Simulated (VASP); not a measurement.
# MoS2 (R3m) in VASP: further runs, part 2 of 2

VASP 6.6.1. Earlier steps stand in the parts before.

### 4 Relaxation of cell and atoms, PBE

This run uses another cell than the first one, of 19.14 Å³/atom, 1.080 times its volume.

Input file INCAR:

```
SYSTEM = TiS2
ALGO     = Normal         ! electronic algorithm
EDIFF    = 1E-6           ! SCF threshold, eV
EDIFFG   = -0.01          ! ionic threshold
ENCUT    = 520            ! plane-wave cutoff, eV
GGA      = PE             ! functional
IBRION   = 2              ! ionic algorithm
ISIF     = 3              ! what is computed and relaxed
ISMEAR   = 0              ! smearing method
LASPH    = .True.         ! aspherical terms in the spheres
LCHARG   = .False.        ! write CHGCAR
LREAL    = .False.        ! projectors in reciprocal space
LWAVE    = .False.        ! write WAVECAR
NELM     = 120            ! most SCF steps
NSW      = 90             ! ionic steps
PREC     = Accurate       ! precision mode
SIGMA    = 0.1            ! smearing width, eV
```

Input file KPOINTS:

```
k-points
0
Gamma
  9 9 5
  0 0 0
```

Input file POSCAR:

```
TiS2
1.0
    3.4120000000      0.0000000000      0.0000000000
   -1.7060000000      2.9548786800      0.0000000000
    0.0000000000      0.0000000000      5.6950000000
Ti S
1 2
Direct
    0.0000000000      0.0000000000      0.0000000000
    0.3333333300      0.6666666700      0.2500000000
    0.6666666700      0.3333333300      0.7500000000
```

Potentials or basis: VASP PAW PBE potentials, release 64 (Ti_sv, S).

Launch:

```
$ cat potpaw_PBE.64/Ti_sv/POTCAR potpaw_PBE.64/S/POTCAR > POTCAR
$ mpirun -np 1 vasp_std > vasp.out
```

Run time: 3.1 min. Hardware: 1 thread of Intel Xeon 6975P-C (Granite Rapids), shared host; peak memory 0.21 GiB.

It converged, with:

```yaml
Free_energy: -19.9587 eV
Relaxed_volume: 21.08 Å³/atom
Relaxed_cell: a = 3.408 Å, b = 3.408 Å, c = 6.287 Å, α = 90.00°, β = 90.00°, γ = 120.00°
Space_group_after_relaxing_to_0.05_Å: P-3m1 (No. 164)
Energy_gained_by_relaxing: 10.4 meV/atom
Ionic_steps: 17
Pressure_after_relaxing: 0.1 GPa
Largest_force_after_relaxing: 0.005 eV/Å
Band_gap_on_the_k_mesh: none (metal or under the smearing width)
```

Forces in eV/Å, atoms in the order of the input:
```
Ti   0.000  0.000  0.000
S    0.000  0.000 -0.005
S    0.000  0.000  0.005
```

The path:
```
step  energy change (eV)  largest force (eV/Å)  pressure (GPa)  volume (Å³)
   1              0.0000                0.1292            0.34        57.42
   2             -0.0038                0.1462            0.19        57.76
   3             -0.0124                0.1967           -0.33        58.77
   4             -0.0194                0.2976           -1.13        60.80
   5             -0.0213                0.2636           -0.92        60.84
   6             -0.0254                0.1603           -0.27        60.96
   7             -0.0265                0.0550            1.11        61.20
   8             -0.0272                0.0280            0.56        61.11
   9             -0.0279                0.0231            0.53        61.30
  10             -0.0295                0.0077            0.35        61.88
  11             -0.0308                0.0226            0.08        63.04
  12             -0.0309                0.0050           -0.05        63.17
  13             -0.0309                0.0208           -0.12        63.24
  14             -0.0311                0.0212           -0.10        63.25
  15             -0.0311                0.0222           -0.03        63.26
  16             -0.0311                0.0223           -0.03        63.26
  17             -0.0312                0.0047            0.05        63.24
```

Final structure:
```cif
data_structure
_symmetry_space_group_name_H-M 'P 1'
_symmetry_Int_Tables_number 1
_cell_length_a 3.4080
_cell_length_b 3.4080
_cell_length_c 6.2870
_cell_angle_alpha 90.000
_cell_angle_beta 90.000
_cell_angle_gamma 120.000
_cell_volume 63.24
loop_
_atom_site_label
_atom_site_type_symbol
_atom_site_fract_x
_atom_site_fract_y
_atom_site_fract_z
_atom_site_occupancy
Ti1 Ti 0.00000 0.00000 0.00000 1
S1 S 0.33333 0.66667 0.22643 1
S2 S 0.66667 0.33333 0.77357 1
```

Levels at points of the mesh, in eV from the Fermi level:
```tsv
k point	band 9	band 10	band 11	band 12	band 13	band 14	band 15	band 16
(0.00, 0.00, 0.00)	-2.75	-0.68	0.04	0.04	0.46	0.46	0.90	3.55
```

Caveat: this functional lacks dispersion, which binds the layers, so the pressure and a relaxed spacing across them are unreliable; the volume moved by +10 % from the deposited cell, more than functionals usually miss. PBE usually gives volumes a little too large and moduli too small.

### 5 Relaxation of cell and atoms, PBE

This run uses another cell than the first one, of 21.08 Å³/atom, 1.189 times its volume.

INCAR: that of step 4 with these lines changed.

```diff
@@ -2,4 +2,4 @@
 ALGO     = Normal         ! electronic algorithm
-EDIFF    = 1E-6           ! SCF threshold, eV
-EDIFFG   = -0.01          ! ionic threshold
+EDIFF    = 1E-7           ! SCF threshold, eV
+EDIFFG   = -0.005         ! ionic threshold
 ENCUT    = 520            ! plane-wave cutoff, eV
@@ -14,3 +14,4 @@
 NELM     = 120            ! most SCF steps
-NSW      = 90             ! ionic steps
+NSW      = 60             ! ionic steps
+POTIM    = 0.3            ! step
 PREC     = Accurate       ! precision mode
```

KPOINTS is that of step 4.

Input file POSCAR:

```
TiS2                                    
1.0
    3.4079506168     -0.0000000000     -0.0000000000
   -1.7039753084      2.9513718113      0.0000000000
   -0.0000000000      0.0000000000      6.2869601779
  Ti              S             
     1     2
Direct
     0.0000000000000000    0.0000000000000000    0.0000000000000000
     0.3333333300000021    0.6666666699999979    0.2264286147993813
     0.6666666699999979    0.3333333300000021    0.7735713852006185
```

Launch:

```
$ cat potpaw_PBE.64/Ti_sv/POTCAR potpaw_PBE.64/S/POTCAR > POTCAR
$ mpirun -np 1 vasp_std > vasp.out
```

Run time: 4.8 min. Hardware: 1 thread of Intel Xeon 6975P-C (Granite Rapids), shared host; peak memory 0.22 GiB.

It converged, with:

```
Free energy                            : -19.9628 eV
Relaxed volume                         : 21.56 Å³/atom
Relaxed cell                           : a = 3.409 Å, b = 3.409 Å, c = 6.425 Å, α = 90.00°, β = 90.00°, γ = 120.00°
Space group after relaxing (to 0.05 Å) : P-3m1 (No. 164)
Energy gained by relaxing              : 0.3 meV/atom
Ionic steps                            : 25
Pressure after relaxing                : 0.0 GPa
Largest force after relaxing           : 0.004 eV/Å
Band gap on the k mesh                 : none (metal or under the smearing width)
```

Forces in eV/Å, atoms in the order of the input:
```
Ti   0.000  0.000  0.000
S    0.000  0.000 -0.004
S    0.000  0.000  0.004
```

The path:
| step | energy change (eV) | largest force (eV/Å) | pressure (GPa) | volume (Å³) |
| --- | --- | --- | --- | --- |
| 1 | 0.0000 | 0.0059 | 0.09 | 63.24 |
| 2 | 0.0000 | 0.0163 | 0.03 | 63.30 |
| 3 | 0.0000 | 0.0258 | -0.04 | 63.36 |
| 4 | 0.0000 | 0.0229 | -0.04 | 63.34 |
| 5 | 0.0000 | 0.0228 | -0.03 | 63.37 |
| 6 | -0.0001 | 0.0218 | -0.06 | 63.46 |
| 7 | -0.0002 | 0.0201 | -0.12 | 63.63 |
| 8 | -0.0002 | 0.0125 | -0.07 | 63.62 |
| 9 | -0.0003 | 0.0012 | 0.02 | 63.62 |
| 10 | -0.0002 | 0.0290 | 0.20 | 63.60 |
| 11 | -0.0003 | 0.0110 | 0.08 | 63.61 |
| 12 | -0.0003 | 0.0103 | 0.09 | 63.64 |
| 13 | -0.0004 | 0.0096 | 0.13 | 63.74 |
| 14 | -0.0005 | 0.0082 | 0.19 | 63.92 |
| 15 | -0.0005 | 0.0068 | 0.09 | 64.04 |
| 16 | -0.0006 | 0.0222 | -0.01 | 64.16 |
| 17 | -0.0006 | 0.0206 | 0.00 | 64.20 |
| 18 | -0.0006 | 0.0150 | -0.03 | 64.32 |
| 19 | -0.0007 | 0.0042 | -0.06 | 64.55 |
| 20 | -0.0007 | 0.0122 | 0.03 | 64.57 |
| 21 | -0.0007 | 0.0104 | 0.02 | 64.57 |
| 22 | -0.0007 | 0.0040 | 0.01 | 64.60 |
| 23 | -0.0007 | 0.0063 | 0.00 | 64.66 |
| 24 | -0.0007 | 0.0054 | 0.00 | 64.66 |
| 25 | -0.0008 | 0.0035 | 0.02 | 64.67 |

Final structure:
```
Ti S
1.0
     3.40914    0.00000    0.00000
    -1.70457    2.95240    0.00000
     0.00000    0.00000    6.42532
Ti S
1 2
Direct
  0.00000 0.00000 0.00000
  0.33333 0.66667 0.22152
  0.66667 0.33333 0.77848
```

Levels at points of the mesh, in eV from the Fermi level:
| k point | band 9 | band 10 | band 11 | band 12 | band 13 | band 14 | band 15 | band 16 |
| --- | --- | --- | --- | --- | --- | --- | --- | --- |
| (0.00, 0.00, 0.00) | -2.76 | -0.78 | 0.03 | 0.03 | 0.45 | 0.45 | 0.90 | 3.56 |

Caveat: this functional lacks dispersion, which binds the layers, so the pressure and a relaxed spacing across them are unreliable.

### 6 Relaxation of cell and atoms, PBE

This run uses another cell than the first one, of 20.22 Å³/atom, 1.141 times its volume.

INCAR: that of step 5 with these lines changed.

```diff
@@ -1,5 +1,5 @@
-SYSTEM = TiS2
+SYSTEM = MoSe2
 ALGO     = Normal         ! electronic algorithm
-EDIFF    = 1E-7           ! SCF threshold, eV
-EDIFFG   = -0.005         ! ionic threshold
+EDIFF    = 1E-6           ! SCF threshold, eV
+EDIFFG   = -0.01          ! ionic threshold
 ENCUT    = 520            ! plane-wave cutoff, eV
@@ -14,4 +14,3 @@
 NELM     = 120            ! most SCF steps
-NSW      = 60             ! ionic steps
-POTIM    = 0.3            ! step
+NSW      = 90             ! ionic steps
 PREC     = Accurate       ! precision mode
```

Input file KPOINTS:

```
k-points
0
Gamma
  9 9 9
  0 0 0
```

Input file POSCAR:

```
MoSe2
1.0
    1.6460000000      0.9503185400      6.4640000000
   -1.6460000000      0.9503185400      6.4640000000
    0.0000000000     -1.9006370900      6.4640000000
Mo Se
1 2
Direct
    0.6667000000      0.6667000000      0.6667000000
    0.2503666700      0.2503666700      0.2503666700
    0.4167000000      0.4167000000      0.4167000000
```

Potentials or basis: VASP PAW PBE potentials, release 64 (Mo_sv, Se).

Launch:

```
$ cat potpaw_PBE.64/Mo_sv/POTCAR potpaw_PBE.64/Se/POTCAR > POTCAR
$ mpirun -np 1 vasp_std > vasp.out
```

Wall time 23 min (1 thread of Intel Xeon 6975P-C (Granite Rapids), shared host); peak memory 0.43 GiB.

It converged, with:

```yaml
Free_energy: -19.9871 eV
Relaxed_volume: 23.06 Å³/atom
Relaxed_cell: a = 7.481 Å, b = 7.481 Å, c = 7.481 Å, α = 25.67°, β = 25.67°, γ = 25.67°
Space_group_after_relaxing_to_0.05_Å: R3m (No. 160)
Energy_gained_by_relaxing: 40.0 meV/atom
Ionic_steps: 30
Pressure_after_relaxing: 0.0 GPa
Largest_force_after_relaxing: 0.008 eV/Å
Band_gap_on_the_k_mesh: 1.36 eV, indirect (least direct gap 1.44 eV)
```

Forces in eV/Å, atoms in the order of the input:
```
Mo   0.000  0.000  0.000
Se   0.000  0.000  0.008
Se   0.000  0.000 -0.008
```

Step by step:
```csv
step,energy change (eV),largest force (eV/Å),pressure (GPa),volume (Å³)
1,0.0000,1.1657,7.98,60.67
2,0.2344,1.9217,-10.97,69.92
3,-0.0956,0.1600,-0.30,63.69
4,-0.0958,0.1154,0.01,63.56
5,-0.0958,0.0952,0.14,63.50
6,-0.0978,0.1040,0.22,63.57
7,-0.1009,0.1972,0.47,63.79
8,-0.1022,0.1824,0.37,63.98
9,-0.1056,0.1629,0.10,64.53
10,-0.1093,0.2798,-0.36,65.63
11,-0.1096,0.3284,-0.55,66.10
12,-0.1107,0.3098,-0.47,66.23
13,-0.1133,0.2672,-0.24,66.62
14,-0.1160,0.1785,0.26,67.40
15,-0.1161,0.1880,0.40,67.62
16,-0.1176,0.0942,0.17,68.02
17,-0.1184,0.1283,-0.17,68.66
18,-0.1190,0.0975,-0.18,68.78
19,-0.1196,0.0798,-0.18,69.06
20,-0.1198,0.0205,0.16,68.99
21,-0.1198,0.0252,0.09,69.00
22,-0.1199,0.0130,0.08,69.07
23,-0.1199,0.0041,0.05,69.15
24,-0.1199,0.0019,0.05,69.14
25,-0.1199,0.0006,0.05,69.13
26,-0.1199,0.0010,0.08,69.14
27,-0.1199,0.0018,0.05,69.14
28,-0.1199,0.0120,-0.03,69.19
29,-0.1199,0.0100,-0.03,69.18
30,-0.1199,0.0080,-0.01,69.18
```

Final structure:
```
CELL_PARAMETERS angstrom
1.66185 0.95947 7.23083
-1.66185 0.95947 7.23083
0.00000 -1.91894 7.23083
ATOMIC_POSITIONS crystal
Mo 0.66681 0.66681 0.66681
Se 0.25650 0.25650 0.25650
Se 0.41046 0.41046 0.41046
```

Levels at points of the mesh, in eV from the valence-band top:
| k point | band 11 | band 12 | band 13 | band 14 | band 15 | band 16 |
| --- | --- | --- | --- | --- | --- | --- |
| (0.00, 0.00, 0.00) | -1.23 | -1.23 | -0.59 | 2.73 | 2.73 | 2.99 |

Caveat: an odd mesh through Γ misses points on the zone boundary, where band edges often lie; the volume moved by +14 % from the deposited cell, more than functionals usually miss. PBE usually gives volumes a little too large and moduli too small.

### 7 Summary

| potentials or basis | k mesh | gap on the mesh (eV) | pressure (GPa) | relaxed volume (Å³/atom) |
| --- | --- | --- | --- | --- |
| VASP PAW PBE potentials, release 64 (Mo_sv, S) | 10 × 10 × 10 | 1.54 | 0.0 | 21.05 |
| VASP PAW PBE potentials, release 64 (Ti_sv, S) | 9 × 9 × 5 | none | 0.0 | 21.56 |
| VASP PAW PBE potentials, release 64 (Mo_sv, Se) | 9 × 9 × 9 | 1.36 | 0.0 | 23.06 |

Alike in all rows: task relaxation of cell and atoms; level PBE; no spin polarisation; cell relaxed; cutoff (eV) 520; smearing gaussian 0.1 eV.

Caveats: this functional lacks dispersion, which binds the layers, so the pressure and a relaxed spacing across them are unreliable (some runs); an odd mesh through Γ misses points on the zone boundary, where band edges often lie (some runs); the volume moved by +14 % from the deposited cell, more than functionals usually miss (some runs).

Absolute energies hang on the potentials; compare differences alone.
